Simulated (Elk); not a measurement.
TiAu: equation of state with PBE

The system is TiAu.

```
CELL_PARAMETERS angstrom
3.25400 0.00000 0.00000
0.00000 3.25400 0.00000
0.00000 0.00000 3.25400
ATOMIC_POSITIONS crystal
Au 0.00000 0.00000 0.00000
Ti 0.50000 0.50000 0.50000
```

Measurements of this composition are mostly on another form, of space group No. 51.

```yaml
Program: Elk 11.2.3 (patched build)
Task: equation of state
Functional: PBE
Potentials_or_basis: APW+lo converged
rgkmax: 10
k_mesh: 8 × 8 × 8
Occupations: fermi-dirac, width 0.05 eV
Spin: no spin polarisation
Muffin-tin_radii: Au 2.69, Ti 2.3 bohr
gmaxvr: 20
lmaxapw: 10
lmaxo: 8
nrmtscf: 1.5
nxlo: 2
lorbcnd: yes
nempty: 8
epspot: 1e-06
epsengy: 1e-05
maxscl: 120
tforce: yes
```

| Quantity | Value |
| --- | --- |
| Equilibrium volume | 17.37 Å³/atom |
| Bulk modulus | 141 GPa |
| Pressure derivative of the bulk modulus | 4.8 |

Energy against volume, from the lowest point:
```
volume (Å³/atom)  energy (meV/atom)
          16.194              39.74
          16.538              18.84
          16.883               5.87
          17.228               0.00
          17.572               0.40
          17.917               6.50
          18.261              17.55
```

All runs of the series together: 3.1 min on 4 threads of Arm Neoverse V1, on a shared host.

Spin-orbit coupling is left out, which matters for the levels of Au. Zero-point motion and thermal expansion aren't in these numbers.
